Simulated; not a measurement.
All numbers below come from an electronic-structure code, DFT r2SCAN, scalar-relativistic, plane waves, PAW.

Structure of LiNbO$_{3}$:

```
CELL_PARAMETERS angstrom
2.60451 1.50371 4.73865
-2.60451 1.50371 4.73865
0.00000 -3.00742 4.73865
ATOMIC_POSITIONS crystal
Li 0.35668 0.35668 0.35668
Li 0.64332 0.64332 0.64332
Nb 0.14378 0.14378 0.14378
Nb 0.85622 0.85622 0.85622
O 0.56169 0.95604 0.21559
O 0.21559 0.56169 0.95604
O 0.95604 0.21559 0.56169
O 0.43831 0.04396 0.78441
O 0.78441 0.43831 0.04396
O 0.04396 0.78441 0.43831
```

Settings: cutoff 500 eV, Γ-centred mesh 6×6×6 on the computed 10-atom cell, Gaussian smearing of 0.02 eV; no spin polarisation.

Levels along Γ–T–H2 | H0–L–Γ–S0 | S2–F–Γ, in eV from a zero inside the gap, sorted by energy at each point. Points in fractions of the primitive reciprocal vectors: Γ (0.000 0.000 0.000), T (-0.500 -0.500 -0.500), H2 (-0.500 -0.234 -0.766), H0 (-0.234 0.234 -0.500), L (0.000 0.000 -0.500), S0 (0.000 0.367 -0.367), S2 (-0.367 0.000 -0.633), F (-0.500 0.000 -0.500).
```tsv
point	k (1/Å, with 2π)	band 31	band 32	band 33	band 34	band 35	band 36	band 37
Γ	0.000	-2.71	-2.55	-2.44	-2.44	2.66	2.96	3.14
-	0.332	-2.74	-2.58	-2.39	-2.39	2.60	3.12	3.12
T	0.663	-2.56	-2.56	-2.53	-2.53	2.59	3.15	3.15
-	0.984	-2.75	-2.56	-2.42	-2.36	2.52	2.88	3.02
H2	1.305	-2.73	-2.59	-2.57	-2.44	2.31	2.60	2.86
H0	1.305	-2.73	-2.59	-2.57	-2.44	2.31	2.60	2.86
-	1.587	-2.67	-2.64	-2.49	-2.37	2.30	2.43	2.86
L	1.869	-2.60	-2.45	-2.39	-2.34	2.25	2.35	3.00
-	2.235	-2.71	-2.56	-2.47	-2.39	2.50	2.60	3.12
Γ	2.600	-2.71	-2.55	-2.44	-2.44	2.66	2.96	3.14
-	3.042	-2.61	-2.56	-2.49	-2.38	2.40	2.57	2.99
S0	3.485	-2.71	-2.60	-2.53	-2.47	2.28	2.59	2.81
S2	3.485	-2.71	-2.60	-2.53	-2.47	2.28	2.59	2.81
-	3.646	-2.65	-2.55	-2.44	-2.35	2.24	2.67	2.93
F	3.806	-2.66	-2.51	-2.41	-2.27	2.22	2.71	3.01
-	4.218	-2.80	-2.54	-2.45	-2.30	2.45	2.78	3.06
Γ	4.631	-2.71	-2.55	-2.44	-2.44	2.66	2.96	3.14
```

This form isn't the usual stable structure of the compound.

Cost: 1 run of about 3.1 core-minutes, on Intel Xeon Platinum 8488C (Sapphire Rapids) (shared hosts).